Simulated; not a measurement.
Stress against strain in YN

```xyz
2
Lattice="0.0000 2.4385 2.4385 2.4385 0.0000 2.4385 2.4385 2.4385 0.0000" Properties=species:S:1:pos:R:3 pbc="T T T"
Y     0.0000    0.0000    0.0000
N     2.4385    2.4385    2.4385
```

Atom numbers follow the list: Y1, N2.

The geometry is COD entry 9008768, unchecked; take it as a test cell.

Theory: DFT, LDA, all-electron LAPW, scalar-relativistic.

Numerical set-up: a Γ-centred 9×9×9 k mesh, Fermi–Dirac smearing of 0.03 eV, basis error target 0.5 meV/atom, no spin polarisation.

The strain is applied along the Cartesian axes of the cell as listed (the other components stay zero). Fractional coordinates are held (clamped ions).

σ is the change of stress from the unstrained cell, whose pressure is -5.91 GPa (positive in compression); in σ tension is positive, so slopes are stress–strain coefficients at that pressure.

Only quantities that a quadratic follows smoothly over the whole series are listed; rougher ones are left out.

```
εxx = εyy  σzz (GPa)  σxx (GPa)
  -0.0300      -4.92     -14.47
  -0.0200      -3.22      -9.01
  -0.0100      -1.58      -4.21
   0.0000       0.00       0.00
   0.0100       1.52       3.68
   0.0300       4.36       9.63
```

(1) Fit the series and read off the stiffness at zero strain.

(2) One run, at εxx = εyy = 0.0200, is withheld. Predict its row.

## Answers

(1) Least-squares fits y = p0 + p1 x + p2 x² to the rows give σzz (GPa): p1 = 155, p2 = -310; σxx (GPa): p1 = 400, p2 = -2700. So 2 C12 = 155 GPa and C11 + C12 = 400 GPa.

(2) The fits give 2.97, 6.95; the run gave 2.97, 6.87.

Cost: 7 timed runs behind this (inputs of 2 atoms) took 6.3 to 28 s of wall time each (median 28 s), on one thread of Arm Neoverse N1 or Intel Xeon 6975P-C (Granite Rapids). Launch command: `dft run input.yaml --threads 1 --pin off --max-ram 3072MiB --backend cpu --events-out ev --progress --plain --runs-dir out`. The hosts were shared with other jobs. The program was a development build.
